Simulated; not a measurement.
Cell and atoms are relaxed with the symmetry kept. Start:

```cif
data_structure
_symmetry_space_group_name_H-M 'P4mm'
_symmetry_Int_Tables_number 99
_cell_length_a 3.8470
_cell_length_b 3.8470
_cell_length_c 5.7442
_cell_angle_alpha 90.000
_cell_angle_beta 90.000
_cell_angle_gamma 90.000
_cell_volume 85.01
loop_
_atom_site_label
_atom_site_type_symbol
_atom_site_symmetry_multiplicity
_atom_site_Wyckoff_symbol
_atom_site_fract_x
_atom_site_fract_y
_atom_site_fract_z
_atom_site_occupancy
Rb1 Rb 1 a 0.00000 0.00000 0.06967 1
Nb1 Nb 1 b 0.50000 0.50000 0.55559 1
O1 O 1 b 0.50000 0.50000 0.86703 1
O2 O 2 c 0.50000 0.00000 0.46605 1
```

All numbers below come from DFT PBE+D3(BJ), scalar-relativistic, plane waves, PAW.

Settings: cutoff 420 eV, Γ-centred mesh 8×8×6 on the computed 5-atom cell, Gaussian smearing of 0.02 eV; no spin polarisation.

What does it relax to?

The volume goes down by 0.72 Å³/atom to 16.28 Å³/atom, and the energy falls by 3.9 meV/atom. Final structure:
```
Rb Nb O
1.0
     3.84469    0.00000    0.00000
     0.00000    3.84469    0.00000
     0.00000    0.00000    5.50829
Rb Nb O
1 1 3
Direct
  0.00000 0.00000 0.06193
  0.50000 0.50000 0.55441
  0.50000 0.50000 0.87869
  0.50000 0.00000 0.46469
  0.00000 0.50000 0.46469
```

Cost: 1 run of about 1.9 core-minutes, on Arm Neoverse V2 (shared hosts).